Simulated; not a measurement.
Input, command and steps of a relaxation.

```yaml
crystal:
  lattice:
    - [3.4202002112, 0.0, 0.0]
    - [-1.7101001056, 2.961980269, 0.0]
    - [0.0, 0.0, 11.1349666257]
  atoms:
    - { symbol: In, position: [0.0, 0.0, 0.7495491707] }
    - { symbol: In, position: [0.3333333333, 0.6666666667, 0.0090330953] }
    - { symbol: In, position: [0.3333333333, 0.6666666667, 0.4898714205] }
    - { symbol: Ga, position: [0.0, 0.0, 0.2465144191] }
    - { symbol: "N", position: [0.0, 0.0, 0.0751713377] }
    - { symbol: "N", position: [0.0, 0.0, 0.5576827466] }
    - { symbol: "N", position: [0.3333333333, 0.6666666667, 0.2958305147] }
    - { symbol: "N", position: [0.3333333333, 0.6666666667, 0.8171452953] }
basis:
  ecutwfc: 500
kpoints:
  mp_grid: { grid: [12, 12, 4] }
hamiltonian:
  xc: r2scan
scf:
  occupations: { method: gaussian, width: 0.01 }
output:
  forces: true
  stress: true
  eigenvalues: true
relax:
  adjacent_minimum: "off"
  f_tol: 0.01
  max_steps: 30
  cell: { stress_tol: 0.1, fix: [volume] }
```

```bash
dft run input.yaml --threads 2 --pin off --max-ram 5120MiB --backend cpu --events-out ev --progress --plain --runs-dir out
```

All numbers below come from DFT r2SCAN, scalar-relativistic, plane waves, PAW.

The volume is held at 0.97 times that of the relaxed cell.

Of 4 frames 3 are shown, positions in Å and forces in eV/Å; the SCF threshold varies from step to step. Steps run on the plane waves of an earlier cell, with a Pulay correction in the pressure. The basis is chosen afresh for the last frame, the zero of the energies, and at times for earlier ones too; energy and pressure step there, also at an unchanged geometry.

```xyz
8
Lattice="3.4202 0.0000 0.0000 -1.7101 2.9620 0.0000 0.0000 0.0000 11.1350" Properties=species:S:1:pos:R:3:forces:R:3 pbc="T T T" step=1 free_energy_over_end_meV_per_atom=0.09 pressure_GPa=4.91
In    0.0000    0.0000    8.3462    0.0000    0.0000   -0.0423
In    0.0000    1.9747    0.1006    0.0000    0.0000   -0.0516
In    0.0000    1.9747    5.4547    0.0000    0.0000   -0.0556
Ga    0.0000    0.0000    2.7449    0.0000    0.0000    0.1275
N     0.0000    0.0000    0.8370    0.0000    0.0000   -0.0033
N     0.0000    0.0000    6.2098    0.0000    0.0000    0.0435
N     0.0000    1.9747    3.2941    0.0000    0.0000   -0.0597
N     0.0000    1.9747    9.0989    0.0000    0.0000    0.0416
8
Lattice="3.4190 0.0000 0.0000 -1.7095 2.9609 0.0000 0.0000 0.0000 11.1430" Properties=species:S:1:pos:R:3:forces:R:3 pbc="T T T" step=2 free_energy_over_end_meV_per_atom=0.01 pressure_GPa=4.84
In    0.0000    0.0000    8.3491    0.0000    0.0000   -0.0083
In    0.0000    1.9739    0.1004    0.0000    0.0000   -0.0102
In    0.0000    1.9739    5.4525    0.0000    0.0000    0.0176
Ga    0.0000    0.0000    2.7529    0.0000    0.0000   -0.0024
N     0.0000    0.0000    0.8433    0.0000    0.0000   -0.0216
N     0.0000    0.0000    6.2132    0.0000    0.0000    0.0117
N     0.0000    1.9739    3.2935    0.0000    0.0000    0.0039
N     0.0000    1.9739    9.1072    0.0000    0.0000    0.0092
8
Lattice="3.4182 0.0000 0.0000 -1.7091 2.9602 0.0000 0.0000 0.0000 11.1482" Properties=species:S:1:pos:R:3:forces:R:3 pbc="T T T" step=4 free_energy_over_end_meV_per_atom=0.00 pressure_GPa=4.84
In    0.0000    0.0000    8.3530    0.0000    0.0000   -0.0056
In    0.0000    1.9735    0.0991    0.0000    0.0000   -0.0037
In    0.0000    1.9735    5.4560    0.0000    0.0000   -0.0005
Ga    0.0000    0.0000    2.7529    0.0000    0.0000    0.0062
N     0.0000    0.0000    0.8427    0.0000    0.0000   -0.0083
N     0.0000    0.0000    6.2177    0.0000    0.0000    0.0047
N     0.0000    1.9735    3.2959    0.0000    0.0000    0.0019
N     0.0000    1.9735    9.1118    0.0000    0.0000    0.0052
```

The run took 2.3 min on 2 threads of Arm Neoverse V2, on a shared host, peak memory 0.79 GiB.